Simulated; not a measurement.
The system is PbO (Litharge).

```
Pb O
1.0
     3.99000    0.00000    0.00000
     0.00000    3.99000    0.00000
     0.00000    0.00000    5.01000
Pb O
2 2
Direct
  0.50000 0.00000 0.76000
  0.00000 0.50000 0.24000
  0.50000 0.50000 0.00000
  0.00000 0.00000 0.00000
```

Base run:

```yaml
Program: an electronic-structure code
Functional: PBE
Potentials_or_basis: built-in PAW
Cutoff: 420 eV
Density_cutoff: 1680 eV
k_mesh: 5 × 5 × 5
Occupations: fermi-dirac, width 0.05 eV
Spin: spin-orbit coupling, no magnetisation
```

Its results: pressure 2.8 GPa; largest force 0.026 eV/Å.

Question: The run is repeated on the same cell with these changes: functional from PBE to PBEsol. What comes out?

Answer: Pressure -1.1 GPa; largest force 0.295 eV/Å.

PBEsol binds more tightly than PBE, so the same cell stands under less pressure.

Caveats: the PAW data sets come from PBE, with cores solved anew for the run's functional, which leaves a small shift of forces and pressure (some runs).

Not every run made on this cell is shown here.

Wall times with 4 atoms in the input: PBEsol band structure with spin-orbit coupling, 81 s; PBE band structure with spin-orbit coupling, 93 s. They ran on 2 threads of Intel Xeon at 2.5 GHz (Skylake/Cascade Lake). This isn't a like-for-like benchmark. The hosts were shared with other jobs. The program was a development build.
